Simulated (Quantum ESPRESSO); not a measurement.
# DyBi (Fm-3m) in Quantum ESPRESSO: reference runs

Aim: a first look at DyBi with PBEsol, on the cell as given.

Program: Quantum ESPRESSO 7.5. These are calculated values, not measurements. Logs are shortened: lines on timing, memory, paths and dates and some standing lists are left out, and cuts for length are marked.

### Step 1. The structure

It takes space group Fm-3m (No. 225, cubic). Conventional cell: a = 6.309 Å, b = 6.309 Å, c = 6.309 Å, α = 90.00°, β = 90.00°, γ = 90.00°. Around Bi (site symmetry m-3m) lie 6 Dy at 3.15 Å. Around Dy (site symmetry m-3m) lie 6 Bi at 3.15 Å.

The cell is a database's computed one.

### Step 2. Single point, PBEsol, collinear spin, ferromagnetic start

pw.in reads:

```
&CONTROL
  calculation = 'scf'
  prefix = 'pwscf'
  outdir = './tmp'
  pseudo_dir = './pseudo'
  tprnfor = .true.
  tstress = .true.
  disk_io = 'low'
/
&SYSTEM
  ibrav = 0
  nat = 2
  ntyp = 2
  ecutwfc = 55
  ecutrho = 440
  nbnd = 28
  input_dft = 'pbesol'
  occupations = 'smearing'
  smearing = 'fd'
  degauss = 0.00367493
  nspin = 2
  starting_magnetization(1) = 0
  starting_magnetization(2) = 0.25
/
&ELECTRONS
  conv_thr = 4d-10
  electron_maxstep = 120
  mixing_beta = 0.3
/
ATOMIC_SPECIES
Bi   208.9804 Bi_pbe_v1.uspp.F.UPF
Dy   162.5000 Dy.paw.z_20.atompaw.wentzcovitch.v1.2.upf
CELL_PARAMETERS angstrom
   0.0000000000    3.1547079466    3.1547079466
   3.1547079466    0.0000000000    3.1547079466
   3.1547079466    3.1547079466    0.0000000000
ATOMIC_POSITIONS crystal
Bi     0.0000000000    0.0000000000    0.0000000000
Dy     0.5000000000    0.5000000000    0.5000000000
K_POINTS automatic
7 7 7 0 0 0
```

pp_density.in reads:

```
&INPUTPP
  prefix = 'pwscf'
  outdir = './tmp'
  filplot = 'density.dat'
  plot_num = 0
/
&PLOT
  nfile = 1
  filepp(1) = 'density.dat'
  iflag = 3
  output_format = 6
  fileout = 'density.cube'
/
```

pp_potential.in reads:

```
&INPUTPP
  prefix = 'pwscf'
  outdir = './tmp'
  filplot = 'potential.dat'
  plot_num = 11
/
&PLOT
  nfile = 1
  filepp(1) = 'potential.dat'
  iflag = 3
  output_format = 6
  fileout = 'potential.cube'
/
```

pp_spin.in reads:

```
&INPUTPP
  prefix = 'pwscf'
  outdir = './tmp'
  filplot = 'spin.dat'
  plot_num = 6
/
&PLOT
  nfile = 1
  filepp(1) = 'spin.dat'
  iflag = 3
  output_format = 6
  fileout = 'spin.cube'
/
```

Potentials or basis: SSSP 1.3 efficiency PBE.

Command:

```sh
OMP_NUM_THREADS=1 mpirun -n 2 pw.x -nk 2 -in pw.in > pw.out
OMP_NUM_THREADS=1 mpirun -n 1 pp.x -in pp_density.in > pp_density.out
OMP_NUM_THREADS=1 mpirun -n 1 pp.x -in pp_potential.in > pp_potential.out
OMP_NUM_THREADS=1 mpirun -n 1 pp.x -in pp_spin.in > pp_spin.out
```

pw.out:

```text
This program is part of the open-source Quantum ESPRESSO suite
     for quantum simulation of materials; please cite
         "P. Giannozzi et al., J. Phys.:Condens. Matter 21 395502 (2009);
         "P. Giannozzi et al., J. Phys.:Condens. Matter 29 465901 (2017);
         "P. Giannozzi et al., J. Chem. Phys. 152 154105 (2020);
     in publications or presentations arising from this work. More details at

     file Dy.paw.z_20.atompaw.wentzcovitch.v1.2.upf: wavefunction(s)  6S 0P 5D 0D 4F 0F renormalized

     IMPORTANT: XC functional enforced from input :
     Exchange-correlation= PBESOL
                           (   1   4  10   8   0   0   0)
     Any further DFT definition will be discarded
     Please, verify this is what you really want

     Message from routine setup:
     using ibrav=0 with symmetry is DISCOURAGED, use correct ibrav instead

     K-points division:     npool     =       2
     Subspace diagonalization in iterative solution of the eigenvalue problem:
     a serial algorithm will be used

     G-vector sticks info
     --------------------
     sticks:   dense  smooth     PW     G-vecs:    dense   smooth      PW
     Sum        2161    1069    313                66027    23409    3719

     Using Slab Decomposition

     bravais-lattice index     =            0
     lattice parameter (alat)  =       8.4309  a.u.
     unit-cell volume          =     423.7445 (a.u.)^3
     number of atoms/cell      =            2
     number of atomic types    =            2
     number of electrons       =        35.00
     number of Kohn-Sham states=           28
     kinetic-energy cutoff     =      55.0000  Ry
     charge density cutoff     =     440.0000  Ry
     scf convergence threshold =      4.0E-10
     mixing beta               =       0.3000
     number of iterations used =            8  plain     mixing
     Exchange-correlation= PBESOL
                           (   1   4  10   8   0   0   0)

     celldm(1)=   8.430882  celldm(2)=   0.000000  celldm(3)=   0.000000
     celldm(4)=   0.000000  celldm(5)=   0.000000  celldm(6)=   0.000000

     crystal axes: (cart. coord. in units of alat)
               a(1) = (   0.000000   0.707107   0.707107 )
               a(2) = (   0.707107   0.000000   0.707107 )
               a(3) = (   0.707107   0.707107   0.000000 )

     reciprocal axes: (cart. coord. in units 2 pi/alat)
               b(1) = ( -0.707107  0.707107  0.707107 )
               b(2) = (  0.707107 -0.707107  0.707107 )
               b(3) = (  0.707107  0.707107 -0.707107 )

     PseudoPot. # 1 for Bi read from file:
     Bi_pbe_v1.uspp.F.UPF
     Pseudo is Ultrasoft + core correction, Zval = 15.0
     Generated by new atomic code, or converted to UPF format
     Using radial grid of  899 points,  6 beta functions with:
                l(1) =   0
                l(2) =   0
                l(3) =   1
                l(4) =   1
                l(5) =   2
                l(6) =   2
     Q(r) pseudized with  6 coefficients,  rinner =    1.000   1.000   1.000
                                                       1.000   1.000

     PseudoPot. # 2 for Dy read from file:
     Dy.paw.z_20.atompaw.wentzcovitch.v1.2.upf
     Pseudo is Projector augmented-wave + core cor, Zval = 20.0
     Generated using ATOMPAW code
     Shape of augmentation charge: BESSEL
     Using radial grid of 1112 points,  8 beta functions with:
                l(1) =   0
                l(2) =   0
                l(3) =   1
                l(4) =   1
                l(5) =   2
                l(6) =   2
                l(7) =   3
                l(8) =   3
     Q(r) pseudized with 0 coefficients

     atomic species   valence    mass     pseudopotential
     Bi               15.00   208.98040     Bi( 1.00)
     Dy               20.00   162.50000     Dy( 1.00)

     Starting magnetic structure
     atomic species   magnetization
     Bi              0.000
     Dy              0.250

     48 Sym. Ops., with inversion, found

   Cartesian axes

     site n.     atom                  positions (alat units)
         1        Bi     tau(   1) = (   0.0000000   0.0000000   0.0000000  )
         2        Dy     tau(   2) = (   0.7071068   0.7071068   0.7071068  )

     number of k points=    20  Fermi-Dirac smearing, width (Ry)=  0.0037
                       cart. coord. in units 2pi/alat
        k(    1) = (   0.0000000   0.0000000   0.0000000), wk =   0.0029155
        k(    2) = (   0.1010153   0.1010153  -0.1010153), wk =   0.0233236
        k(    3) = (   0.2020305   0.2020305  -0.2020305), wk =   0.0233236
        k(    4) = (   0.3030458   0.3030458  -0.3030458), wk =   0.0233236
        k(    5) = (   0.2020305  -0.0000000   0.0000000), wk =   0.0174927
        k(    6) = (   0.3030458   0.1010153  -0.1010153), wk =   0.0699708
[... 12 lines left out ...]
        k(   19) = (  -0.1010153  -0.5050763   0.7071068), wk =   0.0699708
        k(   20) = (   0.0000000  -0.4040610   0.6060915), wk =   0.0699708

     Dense  grid:    66027 G-vectors     FFT dimensions: (  60,  60,  60)

     Smooth grid:    23409 G-vectors     FFT dimensions: (  40,  40,  40)

     Check: negative core charge=   -0.000002
     Generating pointlists ...
     new r_m :   0.2917 (alat units)  2.4591 (a.u.) for type    1
     new r_m :   0.2917 (alat units)  2.4591 (a.u.) for type    2

     Initial potential from superposition of free atoms

     starting charge      33.9961, renormalised to      35.0000

     negative rho (up, down):  2.144E-02 2.154E-02
     Starting wfcs are   41 randomized atomic wfcs
     Checking if some PAW data can be deallocated...

     Self-consistent Calculation

     iteration #  1     ecut=    55.00 Ry     beta= 0.30
     Davidson diagonalization with overlap
     ethr =  1.00E-02,  avg # of iterations =  6.2

     negative rho (up, down):  2.178E-02 2.195E-02

     total energy              =    -952.03468360 Ry
     estimated scf accuracy    <       4.69581314 Ry

     total magnetization       =     7.25 Bohr mag/cell
     absolute magnetization    =     7.33 Bohr mag/cell

     iteration #  2     ecut=    55.00 Ry     beta= 0.30
     Davidson diagonalization with overlap
     ethr =  1.00E-02,  avg # of iterations =  2.0

     negative rho (up, down):  2.144E-02 2.157E-02
[... 313 lines left out ...]
     total energy              =    -954.24664080 Ry
     estimated scf accuracy    <          5.6E-10 Ry

     total magnetization       =     4.82 Bohr mag/cell
     absolute magnetization    =     4.82 Bohr mag/cell

     iteration # 29     ecut=    55.00 Ry     beta= 0.30
     Davidson diagonalization with overlap
     ethr =  1.60E-12,  avg # of iterations =  2.4

     negative rho (up, down):  2.282E-02 2.277E-02

     Magnetic moment per site  (integrated on atomic sphere of radius R)
     atom   1 (R=0.292)  charge= 13.2531  magn=  0.0084
     atom   2 (R=0.292)  charge= 17.9136  magn=  4.7376

     End of self-consistent calculation

 ------ SPIN UP ------------

          k = 0.0000 0.0000 0.0000 (  2891 PWs)   bands (ev):

   -35.7759 -11.5043 -11.5043 -11.5043 -10.1545 -10.1545 -10.0998 -10.0998
   -10.0998   0.5493   7.8663   7.8663   7.8663   8.1154   8.1154   8.1154
     8.7450  12.8573  12.8573  12.8573  13.1130  13.1130  13.1130  13.8740
    13.8740  14.1043  18.1285  22.7849

          k = 0.1010 0.1010-0.1010 (  2899 PWs)   bands (ev):

   -35.7754 -11.5241 -11.5228 -11.5228 -10.1332 -10.1332 -10.0973 -10.0973
   -10.0967   0.7273   7.8616   7.8616   7.8666   8.1039   8.1252   8.1252
     8.7491  10.8804  11.7548  11.7548  13.3721  13.4339  13.4339  15.1891
    15.1891  15.9811  18.7449  21.1183

          k = 0.2020 0.2020-0.2020 (  2914 PWs)   bands (ev):

   -35.7744 -11.5679 -11.5626 -11.5626 -10.0963 -10.0963 -10.0899 -10.0824
   -10.0824   1.1768   7.8515   7.8515   7.8673   8.0525   8.1525   8.1525
     8.7537   9.0148  10.7350  10.7350  13.6345  14.0306  14.0306  17.0424
    17.0424  17.1155  19.5756  20.2561
[... 80 lines left out ...]
   -35.7731 -11.5829 -11.5323 -11.5323 -10.1469 -10.1391 -10.1059 -10.0819
   -10.0819   1.4114   7.8301   7.8301   7.8408   8.1560   8.1560   8.1755
     8.7785   8.9148  11.2702  11.2702  11.6164  14.5325  14.6718  15.6365
    15.6365  16.2793  22.0217  22.0707

          k =-0.0000-0.6061 0.6061 (  2926 PWs)   bands (ev):

   -35.7730 -11.5718 -11.5478 -11.5468 -10.1449 -10.1266 -10.1026 -10.0824
   -10.0819   1.4869   7.8230   7.8301   7.8404   8.1629   8.1644   8.1744
     8.7804   9.0745  10.1092  10.9869  12.3107  14.9799  15.2546  15.4381
    15.6095  16.4200  21.3076  21.3754

          k = 0.4041 0.2020 0.0000 (  2916 PWs)   bands (ev):

   -35.7738 -11.6029 -11.5666 -11.5325 -10.1258 -10.0976 -10.0860 -10.0843
   -10.0679   1.3624   7.8336   7.8486   7.8527   8.1071   8.1473   8.1716
     8.7379   8.7671  10.4408  10.5593  13.3040  14.6580  14.9586  15.4165
    16.4437  18.0872  19.5412  19.9389

          k =-0.2020-0.4041 0.6061 (  2915 PWs)   bands (ev):

   -35.7733 -11.5936 -11.5875 -11.5575 -10.1140 -10.0920 -10.0852 -10.0836
   -10.0643   1.5935   7.8095   7.8411   7.8495   8.1534   8.1758   8.1832
     8.4159   8.7749   9.8166  10.2638  13.8675  14.5801  15.0648  15.9718
    16.4200  17.9671  19.8463  20.3371

          k =-0.1010-0.5051 0.7071 (  2922 PWs)   bands (ev):

   -35.7731 -11.5772 -11.5701 -11.5414 -10.1415 -10.1012 -10.0993 -10.0840
   -10.0819   1.5188   7.8207   7.8344   7.8417   8.1604   8.1717   8.1770
     8.7788   8.9508  10.1660  10.2489  13.1031  14.6235  15.1824  15.6249
    16.0757  16.9428  20.6780  20.9344

          k = 0.0000-0.4041 0.6061 (  2939 PWs)   bands (ev):

   -35.7730 -11.5914 -11.5618 -11.5596 -10.1415 -10.0924 -10.0880 -10.0820
   -10.0777   1.5981   7.8114   7.8376   7.8405   8.1698   8.1713   8.1923
     8.7794   9.0923   9.4008  10.1267  13.7178  14.6743  15.0685  15.6082
    15.9913  18.3152  20.2852  20.5095

 ------ SPIN DOWN ----------

          k = 0.0000 0.0000 0.0000 (  2891 PWs)   bands (ev):

   -33.7104 -10.1527 -10.1527 -10.0985 -10.0985 -10.0985 -10.0178 -10.0178
   -10.0178   0.6003  11.1571  11.1571  11.1571  11.1922  12.1049  12.1049
    12.1049  13.2304  13.2304  13.2304  13.4750  13.4750  13.4750  14.2794
    14.3640  14.3640  18.2319  23.1227

          k = 0.1010 0.1010-0.1010 (  2899 PWs)   bands (ev):

   -33.7098 -10.2656 -10.2656 -10.1330 -10.0977 -10.0977 -10.0057  -9.9003
    -9.9003   0.7825  10.5696  11.0778  11.0778  11.1982  11.8412  12.0861
    12.0861  12.1057  12.2750  12.2750  13.7095  13.8312  13.8312  15.6164
    15.6164  16.1658  18.9068  21.4337

          k = 0.2020 0.2020-0.2020 (  2914 PWs)   bands (ev):

   -33.7086 -10.3927 -10.3927 -10.1977 -10.0928 -10.0928  -9.9898  -9.7656
    -9.7656   1.2406   8.9437  10.7222  10.7222  11.2168  11.5444  11.6553
    11.6553  12.0576  12.0576  12.1073  13.9706  14.4743  14.4743  17.4085
    17.4730  17.4730  19.7785  20.6272
[... 80 lines left out ...]
   -33.7069 -10.2630 -10.1452 -10.1046 -10.0986 -10.0986 -10.0349 -10.0349
    -9.9877   1.4446   9.0679  10.9293  10.9293  11.2559  11.4863  11.6771
    11.6771  11.8738  12.0406  12.3323  12.3323  14.8496  15.2369  16.2122
    16.2122  16.8826  22.1640  22.5869

          k =-0.0000-0.6061 0.6061 (  2926 PWs)   bands (ev):

   -33.7067 -10.2699 -10.2168 -10.1342 -10.1081 -10.0813 -10.0491  -9.9900
    -9.9214   1.5202   9.2296  10.1305  10.8176  11.2655  11.4808  11.5013
    11.6084  12.0042  12.0382  12.2510  12.7257  15.3355  15.8107  16.0027
    16.1734  16.9888  21.4325  21.7803

          k = 0.4041 0.2020 0.0000 (  2916 PWs)   bands (ev):

   -33.7078 -10.4372 -10.3183 -10.1563 -10.0949 -10.0925  -9.9845  -9.9017
    -9.7351   1.4188   8.7652  10.4624  10.5780  11.2433  11.5200  11.5420
    11.5872  12.0534  12.0586  12.1354  13.6788  15.1434  15.4589  15.8705
    16.7974  18.4413  19.9712  20.2564

          k =-0.2020-0.4041 0.6061 (  2915 PWs)   bands (ev):

   -33.7071 -10.4362 -10.3509 -10.1909 -10.0931 -10.0862  -9.9959  -9.8564
    -9.7311   1.6458   8.4942   9.9435  10.3595  11.2574  11.4841  11.4959
    11.5216  12.0421  12.0426  12.1323  14.2657  15.0182  15.5848  16.4786
    16.8593  18.3179  20.2461  20.6654

          k =-0.1010-0.5051 0.7071 (  2922 PWs)   bands (ev):

   -33.7068 -10.3576 -10.2467 -10.1419 -10.0975 -10.0847 -10.0160  -9.9854
    -9.8318   1.5580   9.0856  10.2325  10.2566  11.2626  11.4840  11.4926
    11.5422  12.0325  12.0402  12.1666  13.4738  15.0685  15.7161  16.1964
    16.6464  17.3219  20.9593  21.2770

          k = 0.0000-0.4041 0.6061 (  2939 PWs)   bands (ev):

   -33.7067 -10.4127 -10.2467 -10.1580 -10.1069 -10.0823 -10.0140  -9.9676
    -9.7723   1.6403   9.1869   9.5401  10.2034  11.2647  11.4785  11.4832
    11.5177  12.0364  12.0390  12.1468  14.1066  15.1185  15.5390  16.1688
    16.5786  18.6530  20.6797  20.7527

     the Fermi energy is    11.5022 ev

!    total energy              =    -954.24664080 Ry
     estimated scf accuracy    <          2.6E-11 Ry
     smearing contrib. (-TS)   =      -0.00622556 Ry
     internal energy E=F+TS    =    -954.24041524 Ry

     The total energy is F=E-TS. E is the sum of the following terms:
     one-electron contribution =    -226.38883822 Ry
     hartree contribution      =     131.15002316 Ry
     xc contribution           =     -92.02233759 Ry
     ewald contribution        =    -295.17390273 Ry
     one-center paw contrib.   =    -471.80535986 Ry

     total magnetization       =     4.82 Bohr mag/cell
     absolute magnetization    =     4.82 Bohr mag/cell

     convergence has been achieved in  29 iterations

     negative rho (up, down):  2.282E-02 2.277E-02

     Forces acting on atoms (cartesian axes, Ry/au):

     atom    1 type  1   force =     0.00000000    0.00000000   -0.00000000
     atom    2 type  2   force =    -0.00000000   -0.00000000    0.00000000

     Total force =     0.000000     Total SCF correction =     0.000000

     Computing stress (Cartesian axis) and pressure

     negative rho (up, down):  2.282E-02 2.277E-02
          total   stress  (Ry/bohr**3)                   (kbar)     P=       -9.05
  -0.00006150  -0.00000000  -0.00000000           -9.05       -0.00       -0.00
  -0.00000000  -0.00006150  -0.00000000           -0.00       -9.05       -0.00
  -0.00000000  -0.00000000  -0.00006150           -0.00       -0.00       -9.05

=------------------------------------------------------------------------------=
   JOB DONE.
=------------------------------------------------------------------------------=
```

It took 3 min on 2 MPI ranks of Arm Neoverse V1, shared host; peak memory 0.82 GiB.

What came out:

```yaml
Free_energy: -12983.1870 eV
Pressure: -0.9 GPa
Band_gap_on_the_k_mesh: none (metal or under the smearing width)
Net_moment: 4.82 μB per cell
Absolute_moment: 4.82 μB per cell
Site_moments: Bi +0.01; Dy +4.74 μB
Valence_electrons_inside_the_program's_atomic_spheres: Bi 13.25; Dy 17.91
```

Levels at points of the mesh, in eV from the Fermi level:
Spin up:
```csv
k point,band 17,band 18,band 19,band 20,band 21,band 22,band 23,band 24
"(0.00, 0.00, 0.00)",-2.76,1.36,1.36,1.36,1.61,1.61,1.61,2.37
```
Spin down:
| k point | band 12 | band 13 | band 14 | band 15 | band 16 | band 17 | band 18 | band 19 |
| --- | --- | --- | --- | --- | --- | --- | --- | --- |
| (0.00, 0.00, 0.00) | -0.35 | -0.35 | -0.31 | 0.60 | 0.60 | 0.60 | 1.73 | 1.73 |

Caveat: the potentials were made for another functional, which shifts forces and pressure; the magnetic or orbital state may not be the lowest; spin-orbit coupling is left out, which moves the levels of the heavy elements; without U or exact exchange the f levels are misplaced, which can close gaps and shift moments and volumes.
